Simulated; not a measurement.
**Ta2CS2: how settings move the results**

An exercise on one series of results from a longer session: the logs are not shown, and one member is left open.

Method: DFT PBE, scalar-relativistic, plane waves, PAW for the base; runs at other levels say so in their headings and inputs.

## The structure to begin with

The structure is trigonal, space group P-3m1 (No. 164). Conventional cell: a = 3.287 Å, b = 3.287 Å, c = 8.824 Å, α = 90.00°, β = 90.00°, γ = 120.00°. Around Ta (site symmetry 3m) lie 3 C at 2.24 Å and 3 S at 2.48 Å. C (site symmetry -3m) is surrounded by 6 Ta at 2.24 Å. Around S (site symmetry 3m) lie 3 Ta at 2.48 Å.

Structure file:

```cif
data_structure
_symmetry_space_group_name_H-M 'P 1'
_symmetry_Int_Tables_number 1
_cell_length_a 3.2868
_cell_length_b 3.2868
_cell_length_c 8.8237
_cell_angle_alpha 90.000
_cell_angle_beta 90.000
_cell_angle_gamma 120.000
_cell_volume 82.55
loop_
_atom_site_label
_atom_site_type_symbol
_atom_site_fract_x
_atom_site_fract_y
_atom_site_fract_z
_atom_site_occupancy
Ta1 Ta 0.66667 0.33333 0.86583 1
Ta2 Ta 0.33333 0.66667 0.13417 1
C1 C 0.00000 0.00000 0.00000 1
S1 S 0.33333 0.66667 0.68412 1
S2 S 0.66667 0.33333 0.31588 1
```

The structure comes from the Materials Project (structure only); it is used as listed.

The first run:

input.yaml reads:

```yaml
crystal:
  lattice:
    - [3.2867645185, 0.0, 0.0]
    - [-1.6433822592, 2.8464215693, 0.0]
    - [0.0, 0.0, 8.82369465]
  atoms:
    - { symbol: Ta, position: [0.66666667, 0.33333333, 0.86582508] }
    - { symbol: Ta, position: [0.33333333, 0.66666667, 0.13417492] }
    - { symbol: C, position: [0.0, 0.0, 0.0] }
    - { symbol: S, position: [0.33333333, 0.66666667, 0.68411934] }
    - { symbol: S, position: [0.66666667, 0.33333333, 0.31588066] }
basis:
  ecutwfc: 420
kpoints:
  mp_grid: { grid: [6, 6, 2] }
hamiltonian:
  xc: pbe
scf:
  occupations: { method: gaussian, width: 0.1 }
output:
  forces: true
  stress: true
  eigenvalues: true
```

Among the steps run: Quick check of gap, pressure and forces; The base run; Functional set to LDA; Functional set to PBEsol; Functional set to r2SCAN.

One table of the session follows, with a row left open; its other results are not shown here.

It belongs to the step «What the functional changes». 

```
functional  pressure (GPa)  largest force (eV/Å)
       PBE             1.5                 0.233
       LDA               ?                     ?
    PBEsol            -3.7                 0.314
    r2SCAN            -0.3                 0.074
```

Q: Estimate the row for LDA from the others.

The run gave: pressure (GPa): -7.3; largest force (eV/Å): 0.393. In the column «pressure (GPa)» it is the lowest.

Wall-clock times with 5 atoms in the input, where recorded: PBE single point (2 runs), 1.5 to 6.1 s each; LDA single point, 4.6 s; PBEsol single point, 4.8 s; r2SCAN single point, 13 s; PBE single point with spin-orbit coupling, 48 s. They ran on one thread (processor not recorded). The times give a sense of scale, and aren't a controlled comparison. The program was a development build.
